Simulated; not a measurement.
NbGa$_{3}$, one cell by several methods

```
Nb Ga
1.0
    -1.92146    1.92146    4.40973
     1.92146   -1.92146    4.40973
     1.92146    1.92146   -4.40973
Nb Ga
1 3
Cartesian
  0.0000 0.0000 0.0000
  0.0000 0.0000 4.4097
  0.0000 1.9215 2.2049
  1.9215 0.0000 2.2049
```

Atoms are numbered in the order listed.

The geometry is COD entry 8107412, unchecked; take it as a test cell. The listed cell was then made from it by scaling, straining or moving an atom.

All numbers are computed: DFT, LDA, PAW with the program's default frozen-core files, scalar-relativistic; DFT, LDA, all-electron PAW with datasets made for the crystal, scalar-relativistic; DFT, LDA, all-electron LAPW, scalar-relativistic.

For PAW: a Γ-centred 14×14×14 k mesh, Fermi–Dirac smearing of 0.05 eV, cutoff 420 eV, no spin polarisation; the PAW files were made with PBE, and the program remakes their frozen cores for this functional. The crystal-made all-electron datasets (AE datasets) take a cutoff of 260 eV at this cell. LAPW targets a basis error of 0.5 meV/atom. The runs share mesh, smearing and spin set-up. Plane-wave (PAW) pressures include the program's estimate of the Pulay term.

Stress and pressure are positive in compression.

The change that made this cell: volume scaled by 1.04.

Spin–orbit coupling is left out, which moves gradients at and beside heavy atoms by some per cent and at worst by a factor of two.

In a metal, gradients converge slowly with the k mesh: the values move by tens of per cent from one mesh to another, at times in sign, so only the comparison on one mesh counts.

| quantity | PAW | AE datasets | LAPW |
| --- | --- | --- | --- |
| pressure (GPa) | -9.73 | -9.70 | -9.70 |
| stress xx (GPa) | -10.25 | -10.22 | -10.22 |
| stress zz (GPa) | -8.70 | -8.67 | -8.67 |
| largest principal field gradient Vzz at Nb1 (10²¹ V/m²) | -6.73 | -6.84 | – |
| largest principal field gradient Vzz at Ga2 (10²¹ V/m²) | 11.85 | 11.81 | – |
| largest principal field gradient Vzz at Ga3 (10²¹ V/m²) | -2.51 | -2.54 | – |

PAW's pressure differs from the LAPW value by -0.03 GPa.

Time and hardware: 3 timed runs behind this (inputs of 4 atoms) took 39 s to 5.4 min of wall time each, on one thread of Arm Neoverse V1. Launch command: `dft run input.yaml --threads 1 --pin off --max-ram 4096MiB --backend cpu --events-out ev --progress --plain --runs-dir out`. The hosts were shared with other jobs. The program was a development build.
